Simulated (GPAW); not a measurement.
# SnS (Fm-3m) in GPAW: reference runs

Reference runs on SnS: the cell as given.

Everything below comes from runs of GPAW 26.7.0. Logs are shortened: lines on timing, memory, paths and dates and some standing lists are left out, and cuts for length are marked. The log counts tension as positive stress, the text compression.

## Step 1: The structure

Symmetry: Fm-3m, No. 225, cubic system. Conventional cell: a = 5.800 Å, b = 5.800 Å, c = 5.800 Å, α = 90.00°, β = 90.00°, γ = 90.00°. Around Sn (site symmetry m-3m) lie 6 S at 2.90 Å. S (site symmetry m-3m) has 6 Sn at 2.90 Å as nearest neighbours.

Measurements of this composition are mostly on another form, of space group No. 62.

## Step 2: Single point, PBEsol

run.py

```python
from ase import Atoms
from ase.dft.bandgap import bandgap
from ase.io import write
from ase.units import Bohr, GPa
from gpaw import GPAW, PW, setup_paths
from gpaw.elf import elf_from_dft_calculation

setup_paths.insert(0, '.')

atoms = Atoms(['Sn', 'S'],
              cell=[[0.0, 2.9, 2.9],
                    [2.9, 0.0, 2.9],
                    [2.9, 2.9, 0.0]],
              scaled_positions=[[0.5, 0.5, 0.5],
                                [0.0, 0.0, 0.0]],
              pbc=True)

calc = GPAW(mode=PW(600),
            xc='PBEsol',
            kpts={'size': (8, 8, 8), 'gamma': True},
            occupations={'name': 'fermi-dirac', 'width': 0.05},
            nbands=19,
            convergence={'density': 1e-05, 'energy': 1e-05},
            maxiter=150,
            txt='gpaw.txt')
atoms.calc = calc
energy = atoms.get_potential_energy()
forces = atoms.get_forces()
stress = atoms.get_stress()
calc.write('gs.gpw')
write('result.traj', atoms)
print(f'Energy: {energy:.6f} eV')
print('Forces (eV/A):')
print(forces.round(4))
print('Stress (GPa):', (stress / GPa).round(3))
print('Fermi level:', round(calc.get_fermi_level(), 4), 'eV')
print(f'Gap: {bandgap(calc)[0]:.4f} eV, direct: {bandgap(calc, direct=True)[0]:.4f} eV')

# fields on the real-space grid
write('density.cube', atoms, data=calc.get_pseudo_density() * Bohr**3)
write('potential.cube', atoms, data=calc.get_electrostatic_potential())
write('elf.cube', atoms, data=elf_from_dft_calculation(calc).data)
```

Potentials or basis: PAW data sets generated in the run's folder for this functional, pw.

Command:

```sh
$ gpaw-setup -f PBEsol S Sn
$ OMP_NUM_THREADS=1 python run.py
```

gpaw.txt:

```text
__  _  _
 | _ |_)|_||  |
 |__||  | ||/\| - 26.7.0

Input parameters:
  mode=PW(ecut=600.0),
  convergence={'density': 1e-05, 'energy': 1e-05},
  kpts=MonkhorstPack(size=(8, 8, 8), gamma=True),
  maxiter=150,
  nbands=19,
  occupations=Occupations(name='fermi-dirac', width=0.05),
  xc=XC(name='PBEsol')

Diagonalizing LCAO Hamiltonian
Converting LCAO to pw mode

                Sn

       S

Atoms  # Å, Bohr magnetons
|   | symbol |        x |        y |        z |    initial magnetic moments |
|---|--------|----------|----------|----------|-----------------------------|
| 0 |     Sn | 2.900000 | 2.900000 | 2.900000 | ( 0.0000,  0.0000,  0.0000) |
| 1 |      S | 0.000000 | 0.000000 | 0.000000 | ( 0.0000,  0.0000,  0.0000) |

Unit cell  # Å
| periodic |        x |        y |        z |  lengths |    angles |
|----------|----------|----------|----------|----------|-----------|
|      yes | 0.000000 | 2.900000 | 2.900000 | 4.101219 | 60.000000 |
|      yes | 2.900000 | 0.000000 | 2.900000 | 4.101219 | 60.000000 |
|      yes | 2.900000 | 2.900000 | 0.000000 | 4.101219 | 60.000000 |

Number of symmetries: 48
Symmetry operations  # r_c * U_cc + t_c -> r_c
|    | kind |            matrix            |
|----|------|------------------------------|
|  0 |  σ   |  1, 0, 0,  1, 0,-1,  1,-1, 0 |
|  1 |  C2  |  1, 0, 0,  1,-1, 0,  1, 0,-1 |
|  2 |  E   |  1, 0, 0,  0, 1, 0,  0, 0, 1 |
|  3 |  σ   |  1, 0, 0,  0, 0, 1,  0, 1, 0 |
|  4 |  C4  |  1, 0,-1,  1, 0, 0,  1,-1, 0 |
|  5 |  S6  |  1, 0,-1,  1,-1, 0,  1, 0, 0 |
|  6 |  σ   |  1, 0,-1,  0, 1,-1,  0, 0,-1 |
|  7 |  C3  |  1, 0,-1,  0, 0,-1,  0, 1,-1 |
|  8 |  S6  |  1,-1, 0,  1, 0, 0,  1, 0,-1 |
|  9 |  C4  |  1,-1, 0,  1, 0,-1,  1, 0, 0 |
| 10 |  C3  |  1,-1, 0,  0,-1, 1,  0,-1, 0 |
| 11 |  σ   |  1,-1, 0,  0,-1, 0,  0,-1, 1 |
| 12 |  σ   |  0, 1, 0,  1, 0, 0,  0, 0, 1 |
| 13 |  C4  |  0, 1, 0,  0, 1,-1, -1, 1, 0 |
| 14 |  C3  |  0, 1, 0,  0, 0, 1,  1, 0, 0 |
| 15 |  S6  |  0, 1, 0, -1, 1, 0,  0, 1,-1 |
| 16 |  C2  |  0, 1,-1,  1, 0,-1,  0, 0,-1 |
| 17 |  σ   |  0, 1,-1,  0, 1, 0, -1, 1, 0 |
| 18 |  S4  |  0, 1,-1,  0, 0,-1,  1, 0,-1 |
| 19 |  C4  |  0, 1,-1, -1, 1, 0,  0, 1, 0 |
| 20 |  C3  |  0, 0, 1,  1, 0, 0,  0, 1, 0 |
| 21 |  σ   |  0, 0, 1,  0, 1, 0,  1, 0, 0 |
| 22 |  S6  |  0, 0, 1,  0,-1, 1, -1, 0, 1 |
| 23 |  C4  |  0, 0, 1, -1, 0, 1,  0,-1, 1 |
| 24 |  S4  |  0, 0,-1,  1, 0,-1,  0, 1,-1 |
| 25 |  C3  |  0, 0,-1,  0, 1,-1,  1, 0,-1 |
| 26 |  C2  |  0, 0,-1,  0,-1, 0, -1, 0, 0 |
| 27 |  S6  |  0, 0,-1, -1, 0, 0,  0,-1, 0 |
| 28 |  S4  |  0,-1, 1,  1,-1, 0,  0,-1, 0 |
| 29 |  C4  |  0,-1, 1,  0, 0, 1, -1, 0, 1 |
| 30 |  C2  |  0,-1, 1,  0,-1, 0,  1,-1, 0 |
| 31 |  σ   |  0,-1, 1, -1, 0, 1,  0, 0, 1 |
| 32 |  C3  |  0,-1, 0,  1,-1, 0,  0,-1, 1 |
| 33 |  S6  |  0,-1, 0,  0, 0,-1, -1, 0, 0 |
| 34 |  S4  |  0,-1, 0,  0,-1, 1,  1,-1, 0 |
| 35 |  C2  |  0,-1, 0, -1, 0, 0,  0, 0,-1 |
| 36 |  C2  | -1, 1, 0,  0, 1, 0,  0, 1,-1 |
| 37 |  S6  | -1, 1, 0,  0, 1,-1,  0, 1, 0 |
| 38 |  S4  | -1, 1, 0, -1, 0, 1, -1, 0, 0 |
| 39 |  C3  | -1, 1, 0, -1, 0, 0, -1, 0, 1 |
| 40 |  S6  | -1, 0, 1,  0, 0, 1,  0,-1, 1 |
| 41 |  C2  | -1, 0, 1,  0,-1, 1,  0, 0, 1 |
| 42 |  C3  | -1, 0, 1, -1, 1, 0, -1, 0, 0 |
| 43 |  S4  | -1, 0, 1, -1, 0, 0, -1, 1, 0 |
| 44 |  C2  | -1, 0, 0,  0, 0,-1,  0,-1, 0 |
| 45 |  i   | -1, 0, 0,  0,-1, 0,  0, 0,-1 |
| 46 |  σ   | -1, 0, 0, -1, 1, 0, -1, 0, 1 |
| 47 |  C2  | -1, 0, 0, -1, 0, 1, -1, 1, 0 |

BZ-sampling:
  Number of BZ points: 512
  Number of IBZ points: 29

  Monkhorst-Pack size: [8, 8, 8]
  Monkhorst-Pack shift: [0.0625, 0.0625, 0.0625]

K-points  # in reciprocal-cell coordinates
|     |                                coordinates |     weight |
|-----|--------------------------------------------|------------|
|   0 | (  0.00000000,   0.00000000,   0.00000000) | 0.00195312 |
|   1 | (  0.12500000,   0.12500000,   0.00000000) | 0.01171875 |
|   2 | (  0.12500000,   0.12500000,   0.12500000) | 0.01562500 |
|   3 | (  0.25000000,   0.12500000,   0.12500000) | 0.02343750 |
|   4 | (  0.25000000,   0.25000000,   0.00000000) | 0.01171875 |
|   5 | (  0.25000000,   0.25000000,   0.12500000) | 0.04687500 |
|   6 | (  0.25000000,   0.25000000,   0.25000000) | 0.01562500 |
|   7 | (  0.37500000,   0.25000000,  -0.37500000) | 0.04687500 |
|   8 | (  0.37500000,   0.25000000,   0.12500000) | 0.04687500 |
|   9 | (  0.37500000,   0.25000000,   0.25000000) | 0.04687500 |
| ... |                                            |            |
|  28 | (  0.50000000,   0.50000000,   0.50000000) | 0.00781250 |

Plane wave coefficients: 1660
Cutoff: 600.0 eV

Spin-components: 1 (collinear spins)
Bands:           19
Projectors:      11
Spin-degeneracy: 2
Datatype:        complex128

Parallelization:
  kpt:    1
  domain: 1
  band:   1

Density:
  Valence electrons: 20.0
  Components: 1
  Grid points: [24 24 24]
  Charge: 0.0  # |e|

Potential:
  Grid points: [24 24 24]

species:
  Sn:
    name:    Tin
    Z:       50.0
    valence: 14
    core:    36
    charge:  0.0  # [|e|]
    compensation charges:
      type: gauss
      rc: 0.38  # [Å]
      lmax: 2
    cutoffs:
      filter: 2.23  # [Å]
      core: 2.35  # [Å]
    projectors
    | kind |    occ | energy [eV] | rcut [Å] |
    |------|--------|-------------|----------|
    |   5s |  2.000 |     -10.584 |    1.201 |
    |   5p |  2.000 |      -3.711 |    1.270 |
    |   4d | 10.000 |     -25.798 |    1.185 |
    |    s |        |      16.628 |    1.201 |
    |    p |        |      23.501 |    1.270 |
    |    d |        |       1.413 |    1.185 |

    Using partial waves for Sn as LCAO basis

  S:
    name:    Sulfur
    Z:       16.0
    valence: 6
    core:    10
    charge:  0.0  # [|e|]
    compensation charges:
      type: gauss
      rc: 0.24  # [Å]
      lmax: 2
    cutoffs:
      filter: 1.77  # [Å]
      core: 1.66  # [Å]
    projectors
    | kind |    occ | energy [eV] | rcut [Å] |
    |------|--------|-------------|----------|
    |   3s |  2.000 |     -17.192 |    0.974 |
    |   3p |  4.000 |      -6.978 |    0.979 |
    |    s |        |      10.020 |    0.974 |
    |    p |        |      20.234 |    0.979 |
    |    d |        |       0.000 |    0.900 |

    Using partial waves for S as LCAO basis

Reference energy: -178776.102675  # eV

eigensolver:
  PPCG
  Converge bands: occupied
  niter=2

density mixing:
  MSR1-Mixer
  Pratt-step length: 0.05
  Maximum mixing coefficient: 0.75
  Old densities: 10
  SVD Regularization: 0.005
  Good broyden scale: 1.0
  Trust region scale: 1.0
  Backstep threshold: 4.0
  History deletion threshold: 6.0
  Fourier metric: weight=20.0, sigma=0.015

occupation numbers:
  Fermi-Dirac:
    width: 0.0500  # eV

poisson solver:
  ecut: 4800.0  # eV

xc functional:
  name: PBEsol with 2 nearest neighbor stencil

convergence criteria:
- Maximum integral of absolute [dens]ity change: 1e-05 electrons / valence electron
- Maximum [total energy] change in last 3 cyles: 1e-05 eV / valence electron
- Maximum integral of absolute [eigenst]ate change: 4e-08 eV^2 / valence electron
maximum number of iterations: 150

SCF iterations
|iter     | |      energy | eigst |  dens |
|---------|-|-------------|-------|-------|
|iter:   1| |   -9.952191 | -0.10 |       |
|iter:   2| |   -9.891979 | -2.20 | -1.26 |
|iter:   3| |   -9.699264 | -2.17 | -1.31 |
|iter:   4| |   -9.698562 | -4.18 | -1.90 |
|iter:   5| |   -9.698628 | -4.70 | -2.28 |
|iter:   6| |   -9.698634c| -6.14 | -3.32 |
|iter:   7| |   -9.698636c| -7.05 | -3.79 |
|iter:   8| |   -9.698636c| -7.66c| -4.80 |
|iter:   9| |   -9.698636c| -8.30c| -5.41c|

Converged in 9 steps
Energy contributions relative to reference atoms: (reference = -178776.102675)

Energy contributions:
  Kinetic:           9.137495
  Coulomb:         -10.044824
  Zero:              0.081703
  External:          0.000000
  Xc:               -8.872988
  Entropy:          -0.000042
  Spinorbit:         0.000000
  ----------------------------
  Free energy:      -9.698657
  Extrapolated:     -9.698636

dipole moment: (-18.626968, -18.626968, -18.626968)  # |e|*Ang

Fermi level: 6.431
Eigenvalues  # (at kpt = [0.000, 0.000, 0.000])
| band index |      eig [eV] | occ [0-2] |
|------------|---------------|-----------|
|          0 |       -15.298 |     2.000 |
|        ... |               |           |
|          2 |       -15.298 |     2.000 |
|          3 |       -15.297 |     2.000 |
|          4 |       -15.297 |     2.000 |
|          5 |        -7.783 |     2.000 |
|          6 |         1.387 |     2.000 |
|          7 |         3.638 |     2.000 |
[... 9 lines left out ...]
|         17 |        14.315 |     0.000 |
|         18 |        14.748 |     0.000 |

Gap: 0.665 eV
Transition (v -> c):
  (s=0, k=28, n=9, [0.50, 0.50, 0.50]) -> (s=0, k=23, n=10, [0.50, 0.38, 0.38])
Direct/indirect transitions are different
Direct gap: 0.737 eV
Transition at: (s=0, k=28, n=9, [0.50, 0.50, 0.50])

Forces  # eV/Ang
|        x |        y |        z |
|----------|----------|----------|
| -0.00000 | -0.00000 | -0.00000 |  # Sn   0
|  0.00000 |  0.00000 | -0.00000 |  # S    1

Stress tensor  # eV/Ang^3
|        x |        y |        z |
|----------|----------|----------|
| 0.012586 | 0.000000 | 0.000000 |
| 0.000000 | 0.012586 | 0.000000 |
| 0.000000 | 0.000000 | 0.012586 |

# Writing to gs.gpw (mode='')
```

Wall time 31 s (1 thread of Arm Neoverse N1, shared host); peak memory 0.16 GiB.

Results:

```yaml
Free_energy: -9.6987 eV
Pressure: -2.0 GPa
Band_gap_on_the_k_mesh: 0.67 eV, indirect (least direct gap 0.74 eV)
```

Caveat: spin-orbit coupling is left out, which moves the levels of the heavy elements. A k mesh can miss the band edges.
